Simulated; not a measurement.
# InSe (R3m): reference runs

How does InSe come out in PBE? The cell is run as given and disturbed.

Program: an electronic-structure code. These are calculated values, not measurements. Logs are shortened: lines on timing, memory, paths and dates and some standing lists are left out, and cuts for length are marked.

**Measured values to compare with.**

“The Interaction of Hydrogen with the van der Waals Crystal γ-InSe”, 2020, pmc:7321205 reports, for a bulk crystal of InSe at 300 K: band gap 1.25 eV.

The runs below are set against these values where they give the same quantity.

## Step 1: The structure

The structure is trigonal, space group R3m (No. 160). Conventional cell: a = 4.000 Å, b = 4.000 Å, c = 25.320 Å, α = 90.00°, β = 90.00°, γ = 120.00°. In (site symmetry 3m) is surrounded by 3 Se at 2.63 Å and 1 In at 2.82 Å. Around In (site symmetry 3m) lie 3 Se at 2.64 Å and 1 In at 2.82 Å. Around Se (site symmetry 3m) lie 3 In at 2.63 Å. Se (site symmetry 3m) is surrounded by 3 In at 2.64 Å.

## Step 2: Single point, PBE

The input, input.yaml:

```yaml
crystal:
  lattice:
    - [2.0, 1.1547005384, 8.44]
    - [-2.0, 1.1547005384, 8.44]
    - [0.0, -2.3094010768, 8.44]
  atoms:
    - { symbol: In, position: [0.8886, 0.8886, 0.8886] }
    - { symbol: In, position: [0.0, 0.0, 0.0] }
    - { symbol: Se, position: [0.1719, 0.1719, 0.1719] }
    - { symbol: Se, position: [0.3835, 0.3835, 0.3835] }
kpoints:
  mp_grid: { grid: [8, 8, 8] }
scf:
  occupations: { method: fermi_dirac, width: 0.05 }
hamiltonian:
  xc: pbe
  pseudopotentials: { kind: all_electron, lapw: { basis_error: 0.001 } }
output:
  forces: true
  stress: true
  eigenvalues: true
  populations: true
```

Potentials or basis: all-electron LAPW, scalar-relativistic.

Launch:

```bash
$ dft run input.yaml --threads 2 --pin off --max-ram 6144MiB --backend cpu --events-out ev --progress --plain --runs-dir out
```

Log:

```text
Warning: RAYON_NUM_THREADS=2 ignored (pool sized by the plan → 2); use --threads N
In: projections on atomic orbitals take those of the free atom 1s2 2s2 2p6 3s2 3p6 3d10 4s2 4p6 4d10 5s2 5p1, of charge +0.00 (hamiltonian.pseudopotentials.projection_atoms)
Se: projections on atomic orbitals take those of the free atom 1s2 2s2 2p6 3s2 3p6 3d10 4s2 4p4, of charge +0.00 (hamiltonian.pseudopotentials.projection_atoms)
LAPW: plane waves up to 8.462 Å⁻¹, error target 1.0e-3 eV per atom; small_component_spin mean_spin; Se in spheres of 1.265 Å, 24 of its electrons in bands, Dirac shells []; In in spheres of 1.369 Å, 21 of its electrons in bands, Dirac shells [] (how accurate: hamiltonian.pseudopotentials.lapw.basis_error, Limitations)
Engine: dft, x86_64-unknown-linux-gnu
Pseudopotentials: kind: all_electron
Pseudopotential: In, LAPW, valence charge 21, lapw/all_electron/scalar/gaussian/In, Koelling and Harmon's equation, gaussian nucleus
Pseudopotential: Se, LAPW, valence charge 24, lapw/all_electron/scalar/gaussian/Se, Koelling and Harmon's equation, gaussian nucleus
Functional definition: PBE
  parameter kappa = 0.804
  parameter beta = 0.06672455060314922
  exchange = pbe_x(kappa = kappa, mu = beta*pi^2/3)
  correlation = pbe_c(beta = beta)
Crystal: 4 atoms, lattice volume = 116.948 Å³
Basis set: ecut = 272.8005131783092 eV, 1217 PW (Γ), FFT grids on a1−a3, a2−a3, a3, exchange–correlation at level 2
Bands: 54, of which v1, the nominal top of the filled ones, is band 45 counted from 1 (44 counted from 0)
Symmetry: 6 space group operations
Space group: R3m (ITA 160), of the structure as read, at distance tolerance 4.9e-5 Å
k-points: 65 of 512 (time reversal used)
Non-local potential: In, projectors of the file, none
Non-local potential: Se, projectors of the file, none
Initial density: superposition of atomic densities (chi_scale 0.1, normalization cell, long waves 34 % of neutral atoms (reshape's long-wave potential 1.34 eV rms, cloud 2.62 Å wide))
Initial wavefunctions: plane waves of lowest kinetic energy (no species holds an atomic orbital)
Functional: x = pbe(κ = 0.804, μ = 0.2195149727645171), c = pbe(β = 0.06672455060314922)
iter 1 solved again at ethr=1.80e-3 eV; its pass at ethr=1.00e-1 eV (dr2=1.62e0 eV) is discarded
SCF iter   1: F=—  HF=-452345.736932 eV  |F-HF|=—  |Δ(HF+E_count)|=         —  Δρ=2.56e-2  dr2=1.62e0  ethr=1.80e-3  ⟨swp⟩=2.0  Hψ=22199  notcnv=0
preconditioner: auto → Resta (q_TF=auto, 2.612 Å⁻¹)  ε∞=3.0  [insulator: Δε(μ)=0.635 eV  Ē_g=14.890 eV  σ=0.050 eV  W_gap=1.00  n_scr=36 (ndim 8)  ℏωp=21.2 eV  f_vac=0.149  D(μ)=0.00/eV (n_scr^D=0)  ε∞_Penn≈3.0]
SCF iter   2: F=—  HF=-452345.322268 eV  |F-HF|=—  |Δ(HF+E_count)|=   4.15e-1  Δρ=1.17e-2  dr2=2.56e-1  ethr=1.80e-3  ⟨swp⟩=3.0  Hψ=10914  notcnv=0
SCF iter   3: F=—  HF=-452345.293695 eV  |F-HF|=—  |Δ(HF+E_count)|=   2.86e-2  Δρ=6.73e-3  dr2=8.37e-2  ethr=2.85e-4  ⟨swp⟩=2.0  Hψ=10666  notcnv=0
iter 4 solved again at ethr=4.88e-6 eV; its pass at ethr=9.30e-5 eV (dr2=4.39e-3 eV) is discarded
SCF iter   4: F=—  HF=-452345.293876 eV  |F-HF|=—  |Δ(HF+E_count)|=         —  Δρ=1.29e-3  dr2=4.38e-3  ethr=4.88e-6  ⟨swp⟩=2.0  Hψ=17713  notcnv=0
the basis was enlarged: its passes take 564.6 KiB over the memory plan, 2 of 2 planned eigensolver slots
SCF iter   5: F=—  HF=-452345.293825 eV  |F-HF|=—  |Δ(HF+E_count)|=   5.14e-5  Δρ=4.12e-4  dr2=3.56e-4  ethr=4.87e-6  ⟨swp⟩=2.9  Hψ=10280  notcnv=0
SCF iter   6: F=—  HF=-452345.294082 eV  |F-HF|=—  |Δ(HF+E_count)|=   2.58e-4  Δρ=1.90e-4  dr2=6.43e-5  ethr=3.96e-7  ⟨swp⟩=3.0  Hψ=10514  notcnv=0
SCF iter   7: F=—  HF=-452345.294193 eV  |F-HF|=—  |Δ(HF+E_count)|=   1.11e-4  Δρ=6.74e-5  dr2=1.01e-5  ethr=7.14e-8  ⟨swp⟩=3.0  Hψ=10580  notcnv=0
SCF iter   8: F=—  HF=-452345.294204 eV  |F-HF|=—  |Δ(HF+E_count)|=   1.07e-5  Δρ=2.15e-5  dr2=9.17e-7  ethr=1.12e-8  ⟨swp⟩=3.0  Hψ=10673  notcnv=0
SCF iter   9: F=—  HF=-452345.294206 eV  |F-HF|=—  |Δ(HF+E_count)|=   2.19e-6  Δρ=8.02e-6  dr2=1.17e-7  ethr=1.02e-9  ⟨swp⟩=3.0  Hψ=10684  notcnv=0
SCF iter  10: F=-452345.294206 eV  HF=-452345.294206 eV  |F-HF|=6.45e-8  |Δ(HF+E_count)|=   1.24e-7  Δρ=4.34e-6  dr2=2.78e-8  ethr=1.30e-10  ⟨swp⟩=3.0  Hψ=10576  notcnv=0
SCF 1 converged in 10 iterations: F = -452345.294206 eV  dr2 = 2.78e-8
SCF converged after 10 iterations
Free energy (F): -452345.294206 eV
Harris-Foulkes:  -452345.294206 eV  (|F-HF|=6.45e-8)
Internal energy: -452345.294172 eV  (E = F + TS)
E sigma→0 (E₀):  -452345.294189 eV
Entropy (-TS):   -0.000034 eV (-0.009 meV/atom)
Fermi energy:    9.233187 eV
--- Per-component energies (eV) ---
  E_band       = -4470.992965
  E_kinetic    = 471366.347162
  E_xc         = -13498.464408
  E_electrostatic = -910213.176927  (all electrons and nuclei)
  E_smearing   = -0.000034  (= −TS)
  E_closure    = 0.000000  (closes the sum)
  E_atoms      = -452331.196338  (free atoms, spherical and without spin; not in F)
  Σ components = -452345.294206   (vs F -452345.294206, Δ=0.00e0)
  Basis errors (estimates in eV, not in F): energy 4.6e-4 per atom: plane waves 4.2e-4 (2.4e-4 summed), levels above the bands 1.1e-71, relativity 4.9e-8, radial functions 4.0e-5, core shells 2.6e-7; eigenvalues (radial functions only) 9.3e-7; not estimated: angular momenta, meshes, grids; target (lapw.basis_error) 1.0e-3; muffin-tin radii Se 1.265 Å, In 1.369 Å
--- Forces (eV/Å), atoms counted from 1 ---
  atom   1  In     0.00000000     0.00000000     0.36525860
  atom   2  In     0.00000000     0.00000000    -0.34972174
  atom   3  Se     0.00000000    -0.00000000    -0.25844612
  atom   4  Se     0.00000000    -0.00000000     0.24291570
  max |Σ_I F_I| component: 6.45e-6 eV/Å
--- Stress (GPa, compression-positive) ---
        3.158521       0.000000       0.000000
        0.000000       3.158521      -0.000000
        0.000000      -0.000000       1.960373
  P = ⅓ Tr σ = 2.7591 GPa (27.591 kbar)
--- Band table (eV; the first three rows and the last of 65) ---
  k-point 0: bands = ["-198.7716", "-198.7645", "-138.2492", "-138.2492", "-138.2414", "-138.2414", "-138.2159", "-138.2101", "-106.3859", "-106.3814", "-64.8830", "-64.8830", "-64.8784", "-64.8784", "-64.8565", "-64.8354", "-38.4717", "-38.4717", "-38.4636", "-38.4636", "-38.4444", "-38.4444", "-38.4377", "-38.4377", "-38.4342", "-38.4280", "-5.7819", "-5.6101", "-5.6101", "-5.5360", "-5.5360", "-5.5142", "-5.5142", "-5.3494", "-5.3494", "-5.3471", "-4.5570", "-4.1578", "2.7084", "5.5594", "7.4918", "7.6959", "7.6959", "7.7889", "7.7889", "10.7005", "11.1085", "13.4053", "13.4053", "14.1828", "14.4994", "14.4994", "16.5431", "17.6703"]
  k-point 1: bands = ["-198.7716", "-198.7645", "-138.2492", "-138.2492", "-138.2414", "-138.2414", "-138.2159", "-138.2101", "-106.3859", "-106.3814", "-64.8830", "-64.8830", "-64.8784", "-64.8784", "-64.8565", "-64.8354", "-38.4717", "-38.4717", "-38.4636", "-38.4636", "-38.4444", "-38.4444", "-38.4377", "-38.4377", "-38.4342", "-38.4280", "-5.7875", "-5.6658", "-5.6067", "-5.6039", "-5.5248", "-5.5184", "-5.5070", "-5.3833", "-5.3507", "-5.2893", "-4.3806", "-4.0109", "2.8208", "5.2887", "6.7101", "7.3099", "7.4994", "7.6238", "7.8929", "11.0416", "11.7898", "12.7062", "13.5569", "13.8412", "14.5397", "14.8477", "16.1632", "17.4746"]
  k-point 2: bands = ["-198.7716", "-198.7645", "-138.2492", "-138.2492", "-138.2414", "-138.2414", "-138.2159", "-138.2101", "-106.3859", "-106.3814", "-64.8831", "-64.8830", "-64.8785", "-64.8784", "-64.8565", "-64.8354", "-38.4717", "-38.4716", "-38.4636", "-38.4635", "-38.4445", "-38.4444", "-38.4378", "-38.4377", "-38.4341", "-38.4279", "-5.8432", "-5.7250", "-5.7155", "-5.6027", "-5.5285", "-5.4979", "-5.4852", "-5.3999", "-5.3534", "-5.2385", "-3.9624", "-3.6542", "3.0170", "4.5176", "5.5266", "6.9584", "7.1075", "7.2440", "7.9974", "11.0318", "11.2045", "13.0541", "13.2477", "13.7708", "15.4118", "15.4606", "15.7344", "16.8993"]
  k-point 64: bands = ["-198.7716", "-198.7645", "-138.2492", "-138.2492", "-138.2414", "-138.2414", "-138.2159", "-138.2101", "-106.3859", "-106.3814", "-64.8830", "-64.8830", "-64.8784", "-64.8784", "-64.8565", "-64.8354", "-38.4717", "-38.4717", "-38.4636", "-38.4636", "-38.4444", "-38.4444", "-38.4377", "-38.4377", "-38.4342", "-38.4280", "-5.7816", "-5.6103", "-5.6103", "-5.5358", "-5.5358", "-5.5143", "-5.5143", "-5.3558", "-5.3493", "-5.3493", "-4.4157", "-4.3064", "3.0568", "4.6663", "7.6281", "7.6281", "7.8631", "7.8631", "8.9978", "9.4439", "11.1708", "13.3229", "13.3229", "14.6238", "14.6238", "14.6667", "17.0241", "17.7536"]
--- Löwdin populations: 4 sites ---
  site symbol       q [e]
     0     In     48.8141
     1     In     48.8163
     2     Se     34.1316
     3     Se     34.1366
  spilling = 0.000612 (of n_electrons = 166.000000)
```

Wall time 94 s (2 threads of Intel Xeon at 2.70GHz, shared host); peak memory 0.81 GiB.

Results:

- Free energy: -452345.2942 eV
- Pressure: 2.8 GPa
- Largest force: 0.365 eV/Å
- Band gap on the k mesh: 0.45 eV, direct
- Loewdin charges: In +0.19, +0.18; Se -0.13, -0.14 e

Forces on the atoms (eV/Å):
```
In   0.000  0.000  0.365
In   0.000  0.000 -0.350
Se   0.000  0.000 -0.258
Se   0.000  0.000  0.243
```

Stress tensor (GPa, compression positive):
```
3.16 0.00 0.00
0.00 3.16 0.00
0.00 0.00 1.96
```

Levels at points of the mesh, in eV from the valence-band top:
```tsv
k point	band 42	band 43	band 44	band 45	band 46	band 47	band 48	band 49
(0.00, 0.00, 0.00)	-1.30	-1.30	-1.21	-1.21	1.70	2.11	4.41	4.41
(0.00, 0.00, -0.50)	-2.38	-2.33	-2.23	-1.67	1.22	1.97	3.65	3.99
(0.00, -0.50, -0.50)	-2.65	-2.49	-2.05	-1.50	1.19	1.98	3.31	3.62
(-0.50, -0.50, -0.50)	-1.37	-1.13	-1.13	0.00	0.45	2.17	4.33	4.33
```

Caveat: spin-orbit coupling is left out, which moves the levels of the heavy elements.

## Step 3: Equation of state, PBE

Potentials or basis: all-electron LAPW, scalar-relativistic.

No new run: the results of the series are fitted here.

What came out:

```
Equilibrium volume                        : 30.90 Å³/atom (rough: see the caveat)
Bulk modulus at fixed shape and positions : 44 GPa (rough)
```

Energy against volume, from the lowest point:
```
volume (Å³/atom)  energy (meV/atom)
          27.483              64.41
          28.068              42.52
          28.652              25.75
          29.237              13.57
          29.822               5.49
          30.406               1.09
          30.991               0.00
```

Caveat: the minimum lies near or beyond the end of the volumes run; the cell was scaled at fixed shape and fractional positions, which overstates the stiffness of a crystal with free parameters, most of all of layers and chains.

[end of part 1 of 2]
